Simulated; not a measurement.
From the elastic tensor of AlP at 15 GPa (stress–strain coefficients) to moduli and sound speeds

Theory: DFT PBE, scalar-relativistic, plane waves, PAW. Plane waves to 420 eV; Γ-centred k mesh 12×12×6; fixed occupations. No spin polarisation.

It takes space group P6_3mc (No. 186, hexagonal). Conventional cell: a = 3.712 Å, b = 3.712 Å, c = 6.106 Å, α = 90.00°, β = 90.00°, γ = 120.00°. Al (site symmetry 3m) has 4 P at 2.28 Å as nearest neighbours. Around P (site symmetry 3m) lie 4 Al at 2.28 Å.

Other phases may be more stable at this pressure.

Relaxed-ion constants (GPa, on the Cartesian axes of the calculation):
```
198.2 119.1  98.4   0.0   0.0   0.0
119.1 198.2  98.4   0.0   0.0   0.0
 98.4  98.4 228.3   0.0   0.0   0.0
  0.0   0.0   0.0  30.5   0.0   0.0
  0.0   0.0   0.0   0.0  30.5   0.0
  0.0   0.0   0.0   0.0   0.0  39.5
```

Density 2.642 g/cm³; 4 atoms in 72.85 Å³.

The values that follow are for a polycrystal of randomly turned grains, by Hill's mean where one number stands.

With S = C⁻¹: B_V = (C11+C22+C33+2(C12+C13+C23))/9, G_V = (C11+C22+C33−C12−C13−C23+3(C44+C55+C66))/15, 1/B_R = S11+S22+S33+2(S12+S13+S23), 15/G_R = 4(S11+S22+S33−S12−S13−S23)+3(S44+S55+S66); Hill is their mean. Then v_l = √((B+4G/3)/ρ), v_t = √(G/ρ), v_m = [(2/v_t³+1/v_l³)/3]^(−1/3) and Θ = (ħ/k_B)·v_m·(6π²n/V)^(1/3) for n atoms in the volume V; E = 9BG/(3B+G), ν = (3B−2G)/(2(3B+G)) and A^U = 5G_V/G_R + B_V/B_R − 6.

```
Bulk modulus, Voigt / Reuss / Hill          : 139.6 / 139.6 / 139.6 GPa
Shear modulus, Voigt / Reuss / Hill         : 40.7 / 37.9 / 39.3 GPa
Young's modulus                             : 108 GPa
Poisson ratio                               : 0.371
Pugh ratio B/G                              : 3.55
Universal anisotropy index                  : 0.37
Longitudinal and transverse sound speeds    : 8524 and 3856 m/s
Debye temperature from the mean sound speed : 492 K
```

This wurtzite form isn't the usual stable structure of the compound at low pressure.

Cost: 1 run of about 9.3 core-minutes, on Arm Neoverse V1 (shared hosts).